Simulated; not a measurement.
## Turning moments in La₂Co₂Se₂O₃

We look at La₂Co₂Se₂O₃: an experimental structure (space group I4/mmm), with 9 atoms per cell. Source: COD entry 4103719; it may be a high-temperature, high-pressure or metastable form.

```xyz
9
Lattice="-2.0259 2.0259 9.1719 2.0259 -2.0259 9.1719 2.0259 2.0259 -9.1719" Properties=species:S:1:pos:R:3 pbc="T T T"
La    0.0000    0.0000   12.5308
La    0.0000    0.0000    5.8130
Co    2.0259    0.0000    0.0000
Co    0.0000    2.0259    0.0000
O     2.0259    0.0000    4.5860
O     0.0000    2.0259    4.5860
O     0.0000    0.0000    9.1719
Se    0.0000    0.0000    1.7458
Se    0.0000    0.0000   16.5980
```

Numbers behind element symbols give the atom's place in this list.

Method: DFT, PBE+U, PAW, plane waves, scalar-relativistic.

- Hubbard term (Dudarev form): U − J = 3.32 eV on Co d, on Löwdin-orthonormalised all-electron atomic orbitals
- Plane-wave cutoff: 420 eV
- k-point mesh: 3×3×3 (Γ-centred)
- Occupations: Gaussian smearing, 0.03 eV
- Valence electrons: 106

The total moment includes the space between the atomic spheres.

A static U favours moments and orbital order; the result depends on U and need not be the measured state.

The mesh is coarse, so energy differences (and at times their sign) aren't converged.

Spins are non-collinear (multicollinear form of the functional); moments are vectors (x, y, z) in μB. Without spin–orbit coupling a common rotation of all moments costs nothing, so only their relative directions matter.

A converged state need not be the lowest one of the cell; “lowest” counts the 8 runs made.

The run was started with:
```sh
dft run input.yaml --threads 4 --pin off --max-ram 9216MiB --backend cpu --events-out ev --progress --plain --runs-dir out
```

Machine: 4 threads of Arm Neoverse V1, with other jobs on the host.

A converged run took 38 to 650 s.

```tsv
starting vectors	settings	outcome	final moments	F − F(lowest) (meV/atom)
Co3 (0.00, 0.00, 3.00), Co4 (0.00, 0.00, 3.00)	parallel moments along z	converged in 27 iterations	Co3 (0.00, 0.00, 2.42), Co4 (0.00, 0.00, 2.42), O7 (0.00, 0.00, 0.17), Se8 (0.00, 0.00, 0.16), Se9 (0.00, 0.00, 0.16) μB (all parallel), a gap of 0.24 eV	35.4
Co3 (0.00, 0.00, 3.00), Co4 (0.00, 0.00, -3.00)	opposed moments +- along z	converged in 22 iterations	Co3 (0.00, 0.00, 2.39), Co4 (0.00, 0.00, -2.39) μB (collinear, opposed), a gap of 1.60 eV	0.0
Co3 (0.00, 0.00, 3.00), Co4 (2.60, 0.00, 1.50)	two moments 60 degrees apart	converged in 47 iterations	Co3 (-2.05, 0.00, 1.18), Co4 (2.05, 0.00, -1.18) μB (collinear, opposed), a gap of 1.25 eV	20.0
Co3 (2.10, 2.04, 0.66), Co4 (0.14, 2.56, 1.56)	moments in random directions	converged in 61 iterations	Co3 (2.08, -0.58, -0.97), Co4 (-2.07, 0.59, 0.98) μB (collinear, opposed), a gap of 1.25 eV	20.0
Co3 (1.03, 0.00, 2.82), Co4 (1.03, 0.00, -2.82)	moments +- canted by 20 degrees	converged in 35 iterations	Co3 (0.00, 0.00, 2.39), Co4 (0.00, 0.00, -2.39) μB (collinear, opposed), a gap of 1.60 eV	0.0
Co3 (2.92, 0.41, 0.56), Co4 (-2.63, -0.87, 1.16)	moments in random directions	converged in 32 iterations	Co3 (2.31, 0.53, -0.25), Co4 (-2.31, -0.53, 0.25) μB (collinear, opposed), a gap of 1.60 eV	0.0
Co3 (2.30, 0.00, 1.93), Co4 (-2.30, 0.00, 1.93)	parallel moments fanned out by 50 degrees	converged in 43 iterations	Co3 (2.37, 0.00, 0.00), Co4 (-2.37, 0.00, 0.00) μB (collinear, opposed), a gap of 1.25 eV	20.0
Co3 (-0.49, 2.94, -0.35), Co4 (1.93, -2.12, 0.87)	moments in random directions, preconditioner LDOS	converged in 47 iterations	Co3 (-1.01, 2.10, -0.51), Co4 (1.00, -2.11, 0.51) μB (collinear, opposed), a gap of 1.60 eV	0.0
```

The ends span 35.4 meV/atom.
